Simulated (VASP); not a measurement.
# CdTe: convergence, self-consistent run

CdTe, P1 (no. 1), 2 atoms in the cell. PBE; PAW potentials Te, Cd (PBE set). VASP 6.6.1. The atoms are moved at random off their ideal places.

Wanted: energy within 1 meV/atom; forces within 0.005 eV/Å; pressure within 0.1 GPa.

POSCAR:
```
CdTe
1.0
    0.0000000000      3.2050000000      3.2050000000
    3.2050000000      0.0000000000      3.2050000000
    3.2050000000      3.2050000000      0.0000000000
Te Cd
1 1
Direct
    0.7529420000      0.7511910000      0.7483340000
   -0.0026720000     -0.0025400000     -0.0028320000
```

## FFT grids and symmetry tolerance typed by hand

| FFT grids and symmetry tolerance typed by hand | Energy less reference (meV/atom) | Forces, largest deviation (eV/Å) | Pressure (GPa) | SCF iterations | Time (s) |
|---|---|---|---|---|---|
| default | 0.0 | 0.0000 | 4.34 | 15 | 75 |
| NGX, NGY, NGZ = 42, 42, 42 | 0.0 | 0.0000 | 4.34 | 15 | 202 |
| NGX, NGY, NGZ = 26, 26, 26 | 0.0 | 0.0000 | 4.34 | 15 | 42 |
| NGX, NGY, NGZ = 22, 22, 22 | 0.0 | 0.0003 | 4.34 | 15 | 24 |
| NGX, NGY, NGZ = 18, 18, 18 | -1.3 | 0.0019 | 4.40 | 15 | 27 |
| NGXF, NGYF, NGZF = 48, 48, 48 | 0.0 | 0.0003 | 4.34 | 15 | 64 |
| NGXF, NGYF, NGZF = 96, 96, 96 | 0.0 | 0.0001 | 4.34 | 15 | 77 |
| SYMPREC = 0.001 | 0.0 | 0.0000 | 4.34 | 15 | 73 |
| SYMPREC = 1e-08 | 0.0 | 0.0000 | 4.34 | 15 | 61 |
| EWALD_CUTOFF = 2.0 | -1474.6 | 0.1835 | -16.54 | 15 | 79 |
| EWALD_CUTOFF = 8.0 | 0.0 | 0.0000 | 4.34 | 15 | 67 |

## Question

For each series: keep the first row unless others stay within half of the tolerance and take at least 30 % less time, and then take the fastest.

## Answer

- FFT grids and symmetry tolerance typed by hand: NGX, NGY, NGZ = 22, 22, 22

## The input

INCAR:
```
SYSTEM = CdTe
PREC = Accurate
ENCUT = 450
EDIFF = 1E-7
ISMEAR = 0
SIGMA = 0.02
LREAL = .False.
LASPH = .True.
ALGO = Normal
NELM = 100
ISIF = 2
LWAVE = .False.
LCHARG = .False.
NGX = 22
NGY = 22
NGZ = 22
```

KPOINTS:
```
k-points
0
Gamma
  6 6 6
```

Commands:
```
cat potpaw_PBE.64/Te/POTCAR potpaw_PBE.64/Cd/POTCAR > POTCAR
mpirun -np 1 vasp_std > vasp.out
```

The chosen input took VASP 6.6.1 24 s on 1 core (Intel Xeon Platinum 8488C (Sapphire Rapids)), a shared host.

## An input that fails: an FFT grid typed too coarse

It runs to its end, but against the unchanged starting input it is off by 43.1 meV/atom in the energy, 0.1064 eV/Å in the forces, 0.13 GPa in the pressure.

Changes against the starting input:
```
+ NGX = 12
+ NGY = 12
+ NGZ = 12
```
